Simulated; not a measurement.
**Band structure of CoSi**

```
CELL_PARAMETERS angstrom
2.78133 0.00000 0.00000
0.00000 2.78133 0.00000
0.00000 0.00000 2.78133
ATOMIC_POSITIONS crystal
Co 0.00000 0.00000 0.00000
Si 0.50000 0.50000 0.50000
```

Atoms are numbered in the order listed.

Conventional cell: a = 2.781 Å, b = 2.781 Å, c = 2.781 Å, α = 90.00°, β = 90.00°, γ = 90.00°. Co (atom 1) is surrounded by 8 Si at 2.41 Å. Around Si (atom 2) lie 8 Co at 2.41 Å.

The cell is the one relaxed in the Materials Project (mp-22746), not relaxed further here; entries there can be hypothetical.

Other magnetic orders may lie lower; this is the state that the run reached.

Theory: DFT, r2SCAN, all-electron LAPW, scalar-relativistic.

Settings: a Γ-centred 12×12×12 k mesh, Fermi–Dirac smearing of 0.03 eV, basis error target 0.25 meV/atom, spin-polarised from start moments Co1 2 μB, ending with a cell moment of 0.92 μB.

Points in fractions of the reciprocal vectors of this cell: Γ (0, 0, 0), X (0, 0.5, 0), M (0.5, 0.5, 0), R (0.5, 0.5, 0.5). The path joins them by straight lines in the order Γ–X–M–Γ–R–X–R–M; legs that retrace an earlier one aren't tabulated. Energies are in eV from the Fermi level.

Metal or insulator at this level of theory?

No gap opens: metallic or semimetallic.

Tabulate bands 11 to 17 of the spin-down channel, counted from the lowest band of the run, along the path.


```csv
k (1/Å),point,band 11,band 12,band 13,band 14,band 15,band 16,band 17
0.00,Γ,-3.86,-1.93,-1.93,-1.93,2.71,2.71,2.71
0.28,,-3.73,-2.20,-2.20,-1.91,1.37,3.25,3.25
0.56,,-3.39,-2.72,-2.72,-1.85,0.23,4.60,4.60
0.85,,-3.13,-3.13,-3.02,-1.80,0.17,6.44,6.44
1.13,X,-3.28,-3.28,-2.84,-1.77,0.27,6.39,8.20
1.41,,-3.58,-3.22,-2.80,-1.94,0.25,4.82,7.33
1.69,,-4.42,-3.05,-2.82,-2.33,0.19,2.86,4.45
1.98,,-5.57,-3.44,-2.88,-2.67,0.08,1.62,2.63
2.26,M,-6.24,-4.32,-2.80,-2.80,0.03,1.22,2.12
2.66,,-5.93,-3.06,-2.80,-2.67,0.12,1.48,3.63
3.06,,-5.12,-2.69,-2.67,-2.37,0.55,1.51,6.05
3.46,,-3.94,-2.44,-2.26,-2.06,1.62,1.96,3.74
3.86,Γ,-3.86,-1.93,-1.93,-1.93,2.71,2.71,2.71
4.35,,-4.15,-2.67,-2.27,-2.27,2.02,2.02,2.48
4.83,,-5.15,-3.54,-2.40,-2.40,1.54,1.54,2.09
5.32,,-6.29,-2.42,-1.46,-1.46,0.19,1.35,1.35
5.81,R,-6.76,-1.77,0.08,0.08,0.56,0.56,0.56
6.21,,-6.35,-1.91,-1.27,-0.96,-0.19,0.33,2.50
6.61,,-5.24,-2.83,-2.30,-2.24,0.27,2.64,3.69
7.01,,-3.92,-3.05,-2.71,-2.13,0.25,4.70,5.88
7.41,X,-3.28,-3.28,-2.84,-1.77,0.27,6.39,8.20
9.01,R,-6.76,-1.77,0.08,0.08,0.56,0.56,0.56
9.29,,-6.70,-1.33,-0.98,-0.39,-0.39,0.08,1.47
9.57,,-6.53,-2.88,-1.63,-1.63,0.06,0.35,1.95
9.85,,-6.33,-3.95,-2.49,-2.49,0.04,1.05,2.09
10.14,M,-6.24,-4.32,-2.80,-2.80,0.03,1.22,2.12
```

The run behind this (2 atoms in its input) took 81 s of wall time on one thread (processor not recorded). The program was a development build.
